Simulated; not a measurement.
**ZnNi: LAPW beside PAW**

The same cell of ZnNi is computed with full-potential LAPW, PAW on the default files and all-electron PAW on datasets made for the crystal, to set the results side by side.

Program: an electronic-structure code. Level of theory: DFT r²SCAN, scalar-relativistic. These are calculated values, not measurements.

2 further runs of the same task are left out: 2 that didn't finish.

### 1 The structure to begin with

It takes space group P4/mmm (No. 123, tetragonal). The conventional cell has a = 2.697 Å, b = 2.697 Å, c = 3.182 Å, α = 90.00°, β = 90.00°, γ = 90.00°. Around Zn (site symmetry 4/mmm) lie 8 Ni at 2.48 Å and 4 Zn at 2.70 Å. Ni (site symmetry 4/mmm) is surrounded by 8 Zn at 2.48 Å and 4 Ni at 2.70 Å.

As a file:

```cif
data_structure
_symmetry_space_group_name_H-M 'P 1'
_symmetry_Int_Tables_number 1
_cell_length_a 2.6966
_cell_length_b 2.6966
_cell_length_c 3.1820
_cell_angle_alpha 90.000
_cell_angle_beta 90.000
_cell_angle_gamma 90.000
_cell_volume 23.14
loop_
_atom_site_label
_atom_site_type_symbol
_atom_site_fract_x
_atom_site_fract_y
_atom_site_fract_z
_atom_site_occupancy
Zn1 Zn 0.50000 0.50000 0.50000 1
Ni1 Ni 0.00000 0.00000 0.00000 1
```

The cell is one relaxed in the Materials Project, used as it stands.

Atoms are numbered in the order of the input: Zn1, Ni2.

### 2 Full-potential LAPW

Contents of input.yaml:

```yaml
crystal:
  lattice:
    - [2.6965751011, 0.0, 0.0]
    - [0.0, 2.6965751011, 0.0]
    - [0.0, 0.0, 3.18195338]
  atoms:
    - { symbol: Zn, position: [0.5, 0.5, 0.5] }
    - { symbol: Ni, position: [0.0, 0.0, 0.0] }
kpoints:
  mp_grid: { grid: [12, 12, 10] }
  band_path:
    path:
      - [0.0, 0.0, 0.0]
      - [0.0, 0.5, 0.0]
      - [0.5, 0.5, 0.0]
      - [0.0, 0.0, 0.0]
      - [0.0, 0.0, 0.5]
      - [0.0, 0.5, 0.5]
      - [0.5, 0.5, 0.5]
      - [0.0, 0.0, 0.5]
      - [0.0, 0.5, 0.0]
    npoints: 14
scf:
  occupations: { method: fermi_dirac, width: 0.03 }
hamiltonian:
  xc: r2scan
  pseudopotentials: { kind: all_electron, lapw: { basis_error: 0.001 } }
output:
  forces: true
  stress: true
  eigenvalues: true
  fatbands: true
  populations: true
  dos: { projected: true, de: 0.2, e_range: [-14, 8] }
```

Launch:

```console
dft run input.yaml --threads 1 --pin off --max-ram 2048MiB --backend cpu --events-out ev --progress --plain --runs-dir out
```

### 3 PAW on the default files

Changes to input.yaml since step 2:

```diff
@@ -26,3 +26,3 @@
   xc: r2scan
-  pseudopotentials: { kind: all_electron, lapw: { basis_error: 0.001 } }
+  pseudopotentials: { kind: paw }
 output:
@@ -31,4 +31,9 @@
   eigenvalues: true
-  fatbands: true
+  efg: { contact_densities: true }
   populations: true
+  bader: true
   dos: { projected: true, de: 0.2, e_range: [-14, 8] }
+  write_density: true
+  write_potential: true
+  elf: true
+  volumetric_format: npy
```

### 4 All-electron PAW on datasets made for the crystal

Changes to input.yaml since step 3:

```diff
@@ -21,3 +21,3 @@
       - [0.0, 0.5, 0.0]
-    npoints: 14
+    npoints: 8
 scf:
@@ -26,3 +26,3 @@
   xc: r2scan
-  pseudopotentials: { kind: paw }
+  pseudopotentials: { kind: all_electron, datasets: crystal }
 output:
@@ -32,8 +32 @@
   efg: { contact_densities: true }
-  populations: true
-  bader: true
-  dos: { projected: true, de: 0.2, e_range: [-14, 8] }
-  write_density: true
-  write_potential: true
-  elf: true
-  volumetric_format: npy
```

(Steps that only read results are left out.)

Before running it: what results should come out? Wanted: pressure; gap; Bader charges.

**Answer**, as computed:

| quantity | value |
| --- | --- |
| pressure | LAPW -0.21, PAW -0.15, crystal datasets -0.20 GPa |
| gap (LAPW) | none |
| Bader charges (PAW) | Zn1 +0.23, Ni2 -0.23 e |

**Reading.** The pressure is within half a GPa of zero, so the volume is close to equilibrium at this level. There is no gap at this level; the crystal is a metal here. Ni 3d carries the largest share, 71 %, of the projected states within 0.3 eV of the Fermi level. The projection holds only the free atom's occupied shells (Zn 4s, Zn 3d, Ni 4s, Ni 3d in this range). The field gradient at Ni2, the largest by crystal datasets, is 1.42 by PAW and 1.42 by crystal datasets (10²¹ V/m²), within 5 %. PAW lies +0.06 GPa from LAPW in pressure. The price, with the outputs that each input asks for: 55 s for LAPW against 35 s for PAW, about 1.6 to one. Spin polarisation is left out here, though a magnetic state may lie well lower.

Run times: 3 timed runs behind this (inputs of 2 atoms) needed 35 to 55 s of wall time each, on one thread of Arm Neoverse V1. The hosts were shared with other jobs. The program was a development build.
